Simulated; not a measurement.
Runs of the program on YbMn2Sb2. Symmetry: P-3m1, No. 164, trigonal system. Conventional cell: a = 4.522 Å, b = 4.522 Å, c = 7.439 Å, α = 90.00°, β = 90.00°, γ = 120.00°. Around Yb (site symmetry -3m) lie 6 Sb at 3.25 Å. Around Sb (site symmetry 3m) lie 4 Mn at 2.68 to 2.76 Å. Around Mn (site symmetry 3m) lie 4 Sb at 2.68 to 2.76 Å.

```tsv
spin	k mesh	gap on the mesh (eV)	pressure (GPa)	moment (μB)	largest force (eV/Å)
collinear, antiferromagnetic start	7 × 7 × 4	none	-2.2	0.00	0.21
off	7 × 7 × 4	none	-11.4	-	(a)
collinear, ferrimagnetic start	7 × 7 × 4	none	-2.2	0.00	0.21
non-collinear, random start	5 × 5 × 3	none	-2.2	0.00	0.20
```

Alike in all rows: task single point; level PBE; potentials or basis built-in PAW; cell as given; cutoff (eV) 420; smearing fermi-dirac 0.05 eV.

Question: Estimate the missing entries.

Answer: (a) 1.22.

Caveats: without U or exact exchange the f levels are misplaced, which can close gaps and shift moments and volumes; spin-orbit coupling is left out, which moves the levels of the heavy elements (some runs); forces of over 1 eV/Å show positions far from the minimum, so gaps and moduli don't describe the material at rest (some runs).

A k mesh can miss the band edges, and the runs leave out spin-orbit coupling on Sb, Yb.

A gap of «none» marks a metal or a gap under the smearing width.

Cost: 4 timed runs behind this (PBE single point; inputs of 5 atoms) took 27 s to 2.8 min of wall time each, on 2 threads of Arm Neoverse V1. Launch command: `dft run input.yaml --threads 2 --pin off --max-ram 5632MiB --backend cpu --events-out ev --progress --plain --runs-dir out`. The hosts were shared, so the times are rough. The program was a development build.
